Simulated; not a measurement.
**HfP2O7 — field gradients at the nuclei**

The cell is a computed structure from the Materials Project (it need not be an observed phase), atoms as given.

```xyz
40
Lattice="8.3882 0.0000 0.0000 0.0000 8.3882 0.0000 0.0000 0.0000 8.3882" Properties=species:S:1:pos:R:3 pbc="T T T"
Hf    0.0000    0.0000    0.0000
Hf    0.0000    4.1941    4.1941
Hf    4.1941    0.0000    4.1941
Hf    4.1941    4.1941    0.0000
P     0.9050    7.4831    3.2890
P     0.9050    5.0991    7.4831
P     3.2890    0.9050    7.4831
P     3.2890    3.2890    3.2890
P     5.0991    5.0991    5.0991
P     5.0991    7.4831    0.9050
P     7.4831    0.9050    5.0991
P     7.4831    3.2890    0.9050
O     0.0000    0.0000    4.1941
O     0.0000    4.1941    0.0000
O     0.4800    6.0598    3.5286
O     0.4800    6.5225    7.7227
O     0.6655    7.9082    1.8657
O     0.6655    4.6741    6.0598
O     1.8657    0.6655    7.9082
O     1.8657    3.5286    3.7141
O     2.3284    4.8596    7.9082
O     2.3284    7.7227    3.7141
O     3.5286    0.4800    6.0598
O     3.5286    3.7141    1.8657
O     3.7141    2.3284    7.7227
O     3.7141    1.8657    3.5286
O     4.1941    4.1941    4.1941
O     4.1941    0.0000    0.0000
O     4.6741    6.0598    0.6655
O     4.6741    6.5225    4.8596
O     4.8596    4.6741    6.5225
O     4.8596    7.9082    2.3284
O     6.0598    0.6655    4.6741
O     6.0598    3.5286    0.4800
O     6.5225    4.8596    4.6741
O     6.5225    7.7227    0.4800
O     7.7227    0.4800    6.5225
O     7.7227    3.7141    2.3284
O     7.9082    1.8657    0.6655
O     7.9082    2.3284    4.8596
```

Sites (sets of like atoms) are named by element and the number of their first atom in this list.

All values are calculated (DFT, PBE, plane waves and PAW, scalar-relativistic, 420 eV cutoff, Γ-centred 3×3×3 k-points, Fermi–Dirac smearing 0.02 eV), not measured.

C_Q = eQV_zz/h, which is 24.18 MHz for Q = 1 b and V_zz = 10²¹ V/m²; η = (V_xx − V_yy)/V_zz. Directions are in the Cartesian axes of the cell vectors above, for the atom listed; none is given where the gradient is under 0.02 or η is above 0.95.

Question: Give the quadrupolar parameters of the distinct sites.

Answer: 

```
site  first atom                                first shell  V_zz (10²¹ V/m²)     η  direction of V_zz (x, y, z)
  Hf           1                              6 O at 2.04 Å              0.91  0.00               0.58 0.58 0.58
   P           5                         4 O at 1.50–1.57 Å              5.27  0.00             0.58 -0.58 -0.58
 O13          13                  2 P at 1.57 Å, angle 180°             15.69  0.00              -0.58 0.58 0.58
 O15          15  1 P at 1.50 Å, 1 Hf at 2.04 Å, angle 170°              9.51  0.05              0.27 0.95 -0.18
```

An axis of threefold or higher order runs through Hf, P and O13, so V_zz lies along it and η is zero. At O15 V_zz points along the shorter of its two bonds, to P (within 2°).

At this cell the PBE pressure is 7 GPa, so with PBE the cell would grow if it were relaxed. The entry's cell may itself be off. The largest force is 0.5 eV/Å, so the atoms aren't at the calculated equilibrium and relaxing them would move these values. Without spin–orbit coupling the gradients at and beside Hf can be off by some per cent, at some sites by more.

Timing: the run behind this (40 atoms in its input) took 65 s on one thread of Arm Neoverse V1. Command: `dft run input.yaml --threads 1 --pin off --max-ram 2560MiB --backend cpu --events-out ev --progress --plain --runs-dir out`. The host was shared, and the program was a development build.
